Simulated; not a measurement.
Structure: InO2H (started from an entry of an open crystallographic database) with hydrogen sites as listed, at its r2SCAN minimum. Space group Pmn2_1 (No. 31), orthorhombic; a = 3.294 Å, b = 4.604 Å, c = 5.294 Å in the conventional setting, 10.04 Å³ an atom. In is surrounded by 6 O at 2.13–2.26 Å; H is surrounded by 2 O at 1.02–1.56 Å; O is surrounded by 1 H at 1.02 Å and 3 In at 2.24–2.26 Å; O is surrounded by 1 H at 1.56 Å and 3 In at 2.13 Å.

```cif
data_structure
_symmetry_space_group_name_H-M 'Pmn2_1'
_symmetry_Int_Tables_number 31
_cell_length_a 3.2937
_cell_length_b 4.6039
_cell_length_c 5.2943
_cell_angle_alpha 90.000
_cell_angle_beta 90.000
_cell_angle_gamma 90.000
_cell_volume 80.28
loop_
_atom_site_label
_atom_site_type_symbol
_atom_site_symmetry_multiplicity
_atom_site_Wyckoff_symbol
_atom_site_fract_x
_atom_site_fract_y
_atom_site_fract_z
_atom_site_occupancy
In1 In 2 a 0.00000 0.72612 0.00092 1
H1 H 2 a 0.00000 0.80650 0.47827 1
O1 O 2 a 0.00000 0.98412 0.36323 1
O2 O 2 a 0.00000 0.52167 0.63957 1
```

The questions ask for values computed with a plane-wave code on this geometry. (Simulation; no magnetic order is allowed.)

Given (8×6×6 mesh): With r2SCAN the gap is 2.54 eV and direct, at Γ.

(1) Estimate the gap with PBE on 8×6×6.

(2) What does PBE+SOC give for the gap (8×6×6 mesh)?

(3) What does HSE06 give for the gap (4×4×4 mesh)?

(4) What does PBE0 give for the gap (4×4×4 mesh)?

(5) What do these levels agree on?

Answers

(1) PBE gives a direct gap of 1.99 eV at Γ. The gap differs by -0.55 eV from r2SCAN's.

(2) The PBE+SOC gap is direct at Γ: 1.99 eV. Spin-orbit coupling itself accounts for 0.00 eV. The gap differs by -0.55 eV from r2SCAN's.

(3) The HSE06 gap is direct at Γ: 3.53 eV. The gap differs by +0.99 eV from r2SCAN's.

(4) With PBE0 the gap is 4.24 eV and direct, at Γ. The gap differs by +1.70 eV from r2SCAN's.

(5) r2SCAN covers 36 % of the step from PBE to HSE06. For gaps to 0.1 eV, spin-orbit coupling (up to 0.01 eV here) can be left out. Among these functionals the gap stays direct.

Only the levels marked +SOC include spin-orbit coupling.

The meshes of the hybrids are coarse, so their gaps aren't converged to the digits shown.

Time and hardware: 7 timed runs behind this (inputs of 8 atoms) took 12 s to 3 min of wall time each (median 72 s), on 2 threads of AMD EPYC 7R13 (Zen 3), plus one NVIDIA H100 GPU for 3 of the runs. For example: PBE band structure, 12 s on 2 threads; r2SCAN single point, 19 s on 2 threads; PBE relaxation, 65 s on 2 threads; r2SCAN relaxation, 72 s on 2 threads; PBE0 single point, 2.8 min on one NVIDIA H100 GPU, with 2 threads; HSE06 single point, 3 min on one NVIDIA H100 GPU, with 2 threads. Each time covers all that its run computed. The hosts were shared, and the program was a development build.
